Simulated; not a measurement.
Runs of the program on GaP. It takes space group P6_3mc (No. 186, hexagonal). Conventional cell: a = 3.842 Å, b = 3.842 Å, c = 6.333 Å, α = 90.00°, β = 90.00°, γ = 120.00°. Around Ga (site symmetry 3m) lie 4 P at 2.36 to 2.37 Å. P (site symmetry 3m) has 4 Ga at 2.36 to 2.37 Å as nearest neighbours. Measurements of this composition are mostly on another form, of space group No. 216.

| task | level | cell | k mesh | smearing | points for each segment of the path | atoms under strain | gap on the mesh (eV) | pressure (GPa) |
| --- | --- | --- | --- | --- | --- | --- | --- | --- |
| single point | PBE | as given | 8 × 8 × 4 | gaussian 0.011 eV | - | - | 1.37 | 2.5 |
| relaxation of cell and atoms | PBE | relaxed | 8 × 8 × 4 | fermi-dirac 0.05 eV | - | - | (b) | 0.0 |
| band structure | BLYP | as given | 8 × 8 × 4 | fermi-dirac 0.05 eV | 14 | - | 1.38 | 6.3 |
| elastic constants | PBEsol | as given | 6 × 6 × 3 | fixed | - | clamped | 1.27 | (a) |
| band structure | revPBE | as given | 8 × 8 × 4 | fermi-dirac 0.05 eV | 14 | - | 1.44 | 4.0 |

Alike in all rows: potentials or basis built-in PAW; no spin polarisation; cutoff (eV) 420.

**Question.** Estimate the missing entries.

**Answer.** (a) -0.5; (b) 1.29.

Caveats: the PAW data sets come from PBE, with cores solved anew for the run's functional, which leaves a small shift of forces and pressure (some runs); the plane-wave basis is chosen anew once the cell has moved, so the energies of steps on either side of that aren't comparable (some runs); odd divisions of the mesh miss points on the zone boundary, where band edges often lie, so the gap on the mesh can be too wide (some runs).

A k mesh can miss the band edges, and the runs leave out spin-orbit coupling on Ga.

Wall time of the runs with 4 atoms in the input: PBE single point, 6.7 s; BLYP band structure, 18 s; revPBE band structure, 26 s; PBE cell relaxation, 27 s; PBEsol elastic-constant run, 40 s. They ran on 2 threads of AMD EPYC (Zen 3). Launch command: `dft run input.yaml --threads 2 --pin off --max-ram 5632MiB --backend cpu --events-out ev --progress --plain --runs-dir out`. This isn't a like-for-like benchmark. The hosts were shared, and the program was a development build.
